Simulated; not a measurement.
The system is Hf.

```xyz
3
Lattice="4.9623 0.0000 0.0000 -2.4812 4.2975 0.0000 0.0000 0.0000 3.0862" Properties=species:S:1:pos:R:3 pbc="T T T"
Hf    0.0000    0.0000    0.0000
Hf    0.0000    2.8650    1.5431
Hf    2.4812    1.4325    1.5431
```

This isn't the form of Hf at room conditions, which is hcp.

Base run:

```yaml
Program: an electronic-structure code
Functional: LDA
Potentials_or_basis: all-electron LAPW, scalar-relativistic
Cutoff: 247 eV (chosen from the basis error)
Basis_error_allowed: 0.002 eV/atom
k_mesh: 6 × 6 × 9
Occupations: fermi-dirac, width 0.05 eV
Spin: no spin polarisation
```

Its results: pressure -6.6 GPa.

Question: The run is repeated on the same cell with these changes: functional from LDA to r2SCAN. What comes out?

Answer: Pressure 0.7 GPa.

Time and hardware: of two timed runs behind this (inputs of 3 atoms), the shorter took 31 s of wall time and the longer 36 s, on 2 threads of Intel Xeon Platinum 8488C (Sapphire Rapids). The hosts were shared with other jobs. The program was a development build.
